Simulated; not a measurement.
**Run on MnAu (P4/mmm) — compressed by 2 % along z at fixed volume; spin–orbit coupling, moments along [001]**

Level of theory: DFT, PBE, PAW with the program's default frozen-core files, fully relativistic files with spin-orbit coupling.

Command: `dft run input.yaml --threads 4 --pin off --max-ram 8192MiB --backend cpu --events-out ev --progress --plain --runs-dir out`

```yaml
crystal:
  lattice:
    - [3.2403249769, 0.0, 0.0]
    - [0.0, 3.2403249769, 0.0]
    - [0.0, 0.0, 3.1436029086]
  atoms:
    - { symbol: Mn, position: [0.5, 0.5, 0.5], spin: 4.0, spin_axis: [0.0, 0.0, 1.0] }
    - { symbol: Au, position: [0.0, 0.0, 0.0] }
magnetization:
  noncollinear: true
  spin_orbit: true
kpoints:
  mp_grid: { grid: [7, 7, 7] }
scf:
  occupations: { method: fermi_dirac, width: 0.1 }
  convergence: { dr2_threshold: 1.0e-09 }
  max_iter: 120
  lower_state_search: "off"
hamiltonian:
  xc: pbe
  pseudopotentials: { kind: paw_fr }
output:
  eigenvalues: false
  hubbard: { sites: [{ species: Mn, l: d }, { species: Au, l: d }] }
```

Output:

```
settings of this run that can trade accuracy for cost: output.eigenvalues: false. Do not mix this run's numbers with those of runs without the same settings; the input reference describes each key
Engine: dft
Pseudopotentials: kind: paw_fr
Pseudopotential: Mn, paw_fr, valence charge 15, recommended cutoff 420 eV (normal), Mn.paw#standard-fr
Pseudopotential: Au, paw_fr, valence charge 19, recommended cutoff 420 eV (normal), Au.paw#standard-fr
Functional definition: PBE
  parameter kappa = 0.804
  parameter beta = 0.06672455060314922
  exchange = pbe_x(kappa = kappa, mu = beta*pi^2/3)
  correlation = pbe_c(beta = beta)
Crystal: 2 atoms, lattice volume = 33.007 Å³
Basis set: ecut = 420 eV, 651 PW (Γ)
Bands: 42, of which v1, the nominal top of the filled ones, is band 34 counted from 1 (33 counted from 0)
Symmetry: 8 space group operations + 8 with time reversal
Magnetic group: BNS 123.345 (UNI 1005), of the structure as read, at distance tolerance 3.2e-5 Å
k-points: 40 of 343 (time reversal used)
Projection manifold: j_resolved (fully-relativistic pseudo-atomic orbitals)
Non-local potential: Mn, projectors of the file, l = 0: 3, l = 1: 4, l = 2: 6, l = 3: 2
Non-local potential: Au, projectors of the file, l = 0: 3, l = 1: 4, l = 2: 4, l = 3: 2
PAW form: soft (Blöchl's): semilocal exchange-correlation on the pseudo side does not see the compensation charge
PAW one-centre angular grid: Mn, 590 points (default); XC on 64 Gauss nodes
PAW one-centre angular grid: Au, 590 points (default); XC on 64 Gauss nodes
Initial density: superposition of atomic densities (chi_scale 0.1, normalization cell, long waves kept (reshape's long-wave potential 0.00 eV rms))
Starting moments: Σ|m| = 4 μB on 1 of 2 sites
Initial wavefunctions: pseudopotential atomic-orbital guess
Functional: x = pbe(κ = 0.804, μ = 0.2195149727645171), c = pbe(β = 0.06672455060314922)
SCF iter   1: F=—  HF=-17105.979434 eV  |F-HF|=—  |Δ(HF+E_count)|=         —  Δρ=7.72e-1  dr2=2.74e2  dr2_m=1.41e1  ethr=3.10e-3  |M|=5.74e-1 ∫|m|=6.33e-1 μB  |m|>n=0.0e0 m-floor=0.0e0 τ_xc=0.0e0 mc-row=0.0e0  β_m=0.30  ⟨swp⟩=8.6  Hψ=8029  notcnv=0
preconditioner: auto → none  [metal: Δε(μ)=0.025 eV  Ē_g=6.620 eV  σ=0.100 eV  W_gap=0.06  n_scr=6 (ndim 8)  ℏωp=27.4 eV  f_vac=0.000  D(μ)=2.38/eV (n_scr^D=26)  sad-step TF]
SCF iter   2: F=—  HF=-17089.175853 eV  |F-HF|=—  |Δ(HF+E_count)|=    1.68e1  Δρ=3.20e-1  dr2=2.49e1  dr2_m=4.84e-1  ethr=3.10e-3  |M|=2.63e0 ∫|m|=2.68e0 μB  |m|>n=0.0e0 m-floor=0.0e0 τ_xc=1.2e-3 mc-row=0.0e0  β_m=0.30  ⟨swp⟩=4.8  Hψ=4917  notcnv=0  defer=4
SCF iter   3: F=—  HF=-17085.518748 eV  |F-HF|=—  |Δ(HF+E_count)|=    3.66e0  Δρ=9.75e-2  dr2=2.00e0  dr2_m=7.19e-1  ethr=3.10e-3  |M|=3.61e0 ∫|m|=3.67e0 μB  |m|>n=0.0e0 m-floor=0.0e0 τ_xc=1.2e-3 mc-row=0.0e0  β_m=1.00  ⟨swp⟩=4.1  Hψ=4236  notcnv=0
SCF iter   4: F=—  HF=-17085.359976 eV  |F-HF|=—  |Δ(HF+E_count)|=   1.59e-1  Δρ=4.02e-2  dr2=3.80e-1  dr2_m=1.22e-1  ethr=3.10e-3  |M|=3.88e0 ∫|m|=3.99e0 μB  |m|>n=0.0e0 m-floor=0.0e0 τ_xc=1.9e-3 mc-row=0.0e0  β_m=1.00  ⟨swp⟩=2.4  Hψ=3183  notcnv=0  defer=3
SCF iter   5: F=—  HF=-17085.476106 eV  |F-HF|=—  |Δ(HF+E_count)|=   1.16e-1  Δρ=1.60e-2  dr2=1.81e-2  dr2_m=1.93e-2  ethr=1.12e-3  |M|=3.97e0 ∫|m|=4.09e0 μB  |m|>n=0.0e0 m-floor=0.0e0 τ_xc=2.7e-3 mc-row=0.0e0  β_m=0.30  ⟨swp⟩=3.2  Hψ=3467  notcnv=0  defer=3
Mixer restart at iter 5: flushing history
spin-set hold released at iteration 5 (site moments contracting): the magnetisation degrees of freedom join the quasi-Newton model from the next iteration; the mixer history was flushed
SCF iter   6: F=—  HF=-17085.649731 eV  |F-HF|=—  |Δ(HF+E_count)|=   1.74e-1  Δρ=1.82e-2  dr2=3.39e-3  dr2_m=2.52e-2  ethr=5.33e-5  |M|=4.01e0 ∫|m|=4.13e0 μB  |m|>n=0.0e0 m-floor=0.0e0 τ_xc=3.1e-3 mc-row=0.0e0  β_m=0.65  ⟨swp⟩=2.0  Hψ=3274  notcnv=0  defer=3
SCF iter   7: F=—  HF=-17086.069605 eV  |F-HF|=—  |Δ(HF+E_count)|=   4.20e-1  Δρ=6.03e-2  dr2=1.33e0  dr2_m=2.70e-3  ethr=9.98e-6  |M|=4.14e0 ∫|m|=4.26e0 μB  |m|>n=0.0e0 m-floor=0.0e0 τ_xc=4.1e-3 mc-row=0.0e0  β_m=0.35  ⟨swp⟩=4.1  Hψ=4894  notcnv=0  defer=3  recentre
SCF iter   8: F=—  HF=-17085.840524 eV  |F-HF|=—  |Δ(HF+E_count)|=   2.29e-1  Δρ=1.38e-2  dr2=3.93e-4  dr2_m=1.44e-2  ethr=9.98e-6  |M|=4.14e0 ∫|m|=4.26e0 μB  |m|>n=0.0e0 m-floor=0.0e0 τ_xc=4.2e-3 mc-row=0.0e0  β_m=0.72  ⟨swp⟩=3.6  Hψ=4526  notcnv=0  defer=1
SCF iter   9: F=—  HF=-17085.848421 eV  |F-HF|=—  |Δ(HF+E_count)|=   7.90e-3  Δρ=8.69e-3  dr2=2.76e-2  dr2_m=2.60e-3  ethr=1.16e-6  |M|=4.19e0 ∫|m|=4.32e0 μB  |m|>n=0.0e0 m-floor=0.0e0 τ_xc=4.6e-3 mc-row=0.0e0  β_m=0.57  ⟨swp⟩=2.9  Hψ=3740  notcnv=0  defer=1
SCF iter  10: F=—  HF=-17085.845451 eV  |F-HF|=—  |Δ(HF+E_count)|=   2.97e-3  Δρ=2.15e-3  dr2=1.94e-3  dr2_m=6.59e-5  ethr=1.16e-6  |M|=4.18e0 ∫|m|=4.31e0 μB  |m|>n=0.0e0 m-floor=0.0e0 τ_xc=4.4e-3 mc-row=0.0e0  β_m=0.51  ⟨swp⟩=3.0  Hψ=3330  notcnv=0  defer=1
SCF iter  11: F=—  HF=-17085.845190 eV  |F-HF|=—  |Δ(HF+E_count)|=   2.61e-4  Δρ=3.66e-4  dr2=2.70e-5  dr2_m=1.02e-5  ethr=1.16e-6  |M|=4.18e0 ∫|m|=4.31e0 μB  |m|>n=0.0e0 m-floor=0.0e0 τ_xc=4.4e-3 mc-row=0.0e0  β_m=0.71  ⟨swp⟩=2.0  Hψ=2405  notcnv=0  defer=1
SCF iter  12: F=—  HF=-17085.845184 eV  |F-HF|=—  |Δ(HF+E_count)|=   5.11e-6  Δρ=1.49e-4  dr2=4.10e-6  dr2_m=1.69e-6  ethr=7.95e-8  |M|=4.18e0 ∫|m|=4.31e0 μB  |m|>n=0.0e0 m-floor=0.0e0 τ_xc=4.3e-3 mc-row=0.0e0  β_m=0.71  ⟨swp⟩=2.0  Hψ=1859  notcnv=0  defer=1
SCF iter  13: F=—  HF=-17085.845185 eV  |F-HF|=—  |Δ(HF+E_count)|=   6.70e-8  Δρ=2.38e-5  dr2=6.66e-9  dr2_m=4.61e-8  ethr=1.21e-8  |M|=4.18e0 ∫|m|=4.31e0 μB  |m|>n=0.0e0 m-floor=0.0e0 τ_xc=4.3e-3 mc-row=0.0e0  β_m=0.78  ⟨swp⟩=2.2  Hψ=2185  notcnv=0  defer=1
SCF iter  14: F=—  HF=-17085.845189 eV  |F-HF|=—  |Δ(HF+E_count)|=   4.94e-6  Δρ=3.93e-6  dr2=5.00e-9  dr2_m=1.61e-9  ethr=2.94e-12  |M|=4.18e0 ∫|m|=4.31e0 μB  |m|>n=0.0e0 m-floor=0.0e0 τ_xc=4.2e-3 mc-row=0.0e0  β_m=0.87  ⟨swp⟩=3.6  Hψ=4685  notcnv=0
SCF iter  15: F=-17085.845189 eV  HF=-17085.845189 eV  |F-HF|=2.26e-10  |Δ(HF+E_count)|=   2.74e-9  Δρ=1.05e-6  dr2=2.85e-11  dr2_m=1.87e-10  ethr=2.94e-12  |M|=4.18e0 ∫|m|=4.31e0 μB  |m|>n=0.0e0 m-floor=0.0e0 τ_xc=4.2e-3 mc-row=0.0e0  ⟨swp⟩=1.8  Hψ=4553  notcnv=0
SCF 1 converged in 15 iterations: F = -17085.845189 eV  dr2 = 2.85e-11
  greatest PAW one-centre occupation: 1.000 electrons in one spin orbital (limit 2), on the Au atom at site 1 (counted from 0), in its partial waves of l = 0
SCF converged after 15 iterations
Magnetization: |M| = 4.1824 μB,  M = (-0.0000, +0.0000, +4.1824) μB
Absolute magnetization: 4.3088 μB (∫|m|, with the PAW one-centre terms)
  site 0: m = (-0.0000, -0.0000, +3.9575) μB, |m| = 3.9575 μB  (R = 1.15 Å)
  site 1: m = (-0.0000, +0.0000, +0.1162) μB, |m| = 0.1162 μB  (R = 1.15 Å)
Free energy (F): -17085.845189 eV
Harris-Foulkes:  -17085.845189 eV  (|F-HF|=2.26e-10)
Internal energy: -17085.806333 eV  (E = F + TS)
E sigma→0 (E₀):  -17085.825761 eV
Entropy (-TS):   -0.038856 eV (-19.428 meV/atom)
Fermi energy:    17.471239 eV
--- Per-component energies (eV) ---
  E_band       = -488.389299
  E_kinetic    = 903.844011
  E_local      = -3700.524452  (includes V_loc(G=0)·N_el)
  E_nonlocal   = 307.868441
  E_hartree    = 1539.721302
  E_xc         = -340.578230
  E_vxc        = -419.208738  (∫ρ·V_xc dr)
  E_paw        = -11038.453844  (= ΣΔE_a)
  E_vpaw       = -659.812494  (= ΣTr[D̂ρ^β])
  E_aug_tail   = 0.001362  (compensation charges beyond the density's cutoff)
  E_ewald      = -4757.684925
  E_smearing   = -0.038856  (= −TS)
  E_closure    = 0.000000  (closes the sum)
  Σ components = -17085.845189   (vs F -17085.845189, Δ=0.00e0)
--- Occupation matrices: 2 shells (Löwdin-built; ε = 2.00e-2, provisional) ---
  Mn0 d_3D: site group D4h (4/mmm)
  Mn0 d_3D spinor Tr n = 5.6094  λ = 0.072 0.078 0.200 0.202 0.202 0.958 0.960 0.961 0.987 0.990  [2× z2 0.50 (Eg 1.00) E1/2g(0.50) | 3× xy 0.33 (T2g 1.00) E3/2g(0.67) | 3× xz 0.33 (T2g 1.00) E3/2g(0.67) | 2× z2 0.50 (Eg 1.00) E1/2g(0.50)]
  Au1 d_5D: site group D4h (4/mmm)
  Au1 d_5D spinor Tr n = 9.6585  λ = 0.935 0.938 0.948 0.956 0.961 0.973 0.979 0.984 0.991 0.993  [10× z2 0.20 (T2g 0.60) E3/2g(0.60)]
  Tr n, λ and their labels are of the run-group-symmetrised matrices; stabiliser: 16 of 32 elements of G0×{1,Θ} (closed), max defect 3.7e-15 at τ = 4.2e-3
settings of this run that can trade accuracy for cost: output.eigenvalues: false. Do not mix this run's numbers with those of runs without the same settings; the input reference describes each key
```

occupations.tsv:

```
# site	symbol	l	channel	k	occupation	cluster	real_ylm_label	real_ylm_weight	cubic_label	cubic_weight	pseudocubic_irrep	site_irrep	w_site_irrep	cell_site_irrep	w_cell_site_irrep
# site_irrep/w_site_irrep = the cluster's dominant irrep under the shell's site group (Mulliken, in the setting of the per-shell frame z, x; double-valued rows on a spinor block under rep=spin_orbital) and its weight, the cluster's purity; - without a site group
# cell_site_irrep/w_cell_site_irrep = the same under the site's group on the run's cell, the crystal's operations that keep its lattice, with its own per-shell comment where it differs; - as there, and where that group is no smaller or either group is refused
# basis = Löwdin-built
# labels = run-group-symmetrised matrices
# epsilon = 0.02 provisional = true under_converged = false
# stabiliser = 16/32 closed max_defect = 3.7407e-15 tolerance = 0.0042426
# site 0 Mn l=2_3D: orbit=0, site group D4h (4/mmm), |G|=16, z=[0.000000, 0.000000, 1.000000], x=[1.000000, 0.000000, 0.000000], rep=spin_orbital
0	Mn	2_3D	spinor	0	0.072438	0	z2	0.5000	z2	0.5000	Eg	E1/2g	0.5000	-	-
0	Mn	2_3D	spinor	1	0.077879	0	z2	0.5000	z2	0.5000	Eg	E1/2g	0.5000	-	-
0	Mn	2_3D	spinor	2	0.199742	1	xy	0.3333	xy	0.3333	T2g	E3/2g	0.6667	-	-
0	Mn	2_3D	spinor	3	0.202223	1	xy	0.3333	xy	0.3333	T2g	E3/2g	0.6667	-	-
0	Mn	2_3D	spinor	4	0.202255	1	xy	0.3333	xy	0.3333	T2g	E3/2g	0.6667	-	-
0	Mn	2_3D	spinor	5	0.957719	2	xz	0.3333	xz	0.3333	T2g	E3/2g	0.6667	-	-
0	Mn	2_3D	spinor	6	0.959582	2	xz	0.3333	xz	0.3333	T2g	E3/2g	0.6667	-	-
0	Mn	2_3D	spinor	7	0.960841	2	xz	0.3333	xz	0.3333	T2g	E3/2g	0.6667	-	-
0	Mn	2_3D	spinor	8	0.987016	3	z2	0.4999	z2	0.4999	Eg	E1/2g	0.5000	-	-
0	Mn	2_3D	spinor	9	0.989751	3	z2	0.4999	z2	0.4999	Eg	E1/2g	0.5000	-	-
# Tr n = 5.609446
# site 1 Au l=2_5D: orbit=1, site group D4h (4/mmm), |G|=16, z=[0.000000, 0.000000, 1.000000], x=[1.000000, 0.000000, 0.000000], rep=spin_orbital
1	Au	2_5D	spinor	0	0.935437	0	z2	0.2000	z2	0.2000	T2g	E3/2g	0.6000	-	-
1	Au	2_5D	spinor	1	0.937974	0	z2	0.2000	z2	0.2000	T2g	E3/2g	0.6000	-	-
1	Au	2_5D	spinor	2	0.947756	0	z2	0.2000	z2	0.2000	T2g	E3/2g	0.6000	-	-
1	Au	2_5D	spinor	3	0.955823	0	z2	0.2000	z2	0.2000	T2g	E3/2g	0.6000	-	-
1	Au	2_5D	spinor	4	0.961493	0	z2	0.2000	z2	0.2000	T2g	E3/2g	0.6000	-	-
1	Au	2_5D	spinor	5	0.973474	0	z2	0.2000	z2	0.2000	T2g	E3/2g	0.6000	-	-
1	Au	2_5D	spinor	6	0.978783	0	z2	0.2000	z2	0.2000	T2g	E3/2g	0.6000	-	-
1	Au	2_5D	spinor	7	0.983742	0	z2	0.2000	z2	0.2000	T2g	E3/2g	0.6000	-	-
1	Au	2_5D	spinor	8	0.990852	0	z2	0.2000	z2	0.2000	T2g	E3/2g	0.6000	-	-
1	Au	2_5D	spinor	9	0.993180	0	z2	0.2000	z2	0.2000	T2g	E3/2g	0.6000	-	-
# Tr n = 9.658514
```

Site moments (μB): Mn1 (0.00, 0.00, 3.96); Au2 (0.00, 0.00, 0.12). Cell moment 4.18 μB.

The runs typed with the search for lower states off end where their start leads. These are results for the start and cell typed. The real compound can order otherwise, in a larger cell, or not at all, since semilocal functionals at zero temperature often overstate magnetism.

It took 3.5 s on 4 threads of Intel(R) Xeon(R) 6975P-C (Granite Rapids), on a shared host, peak memory 0.62 GiB.
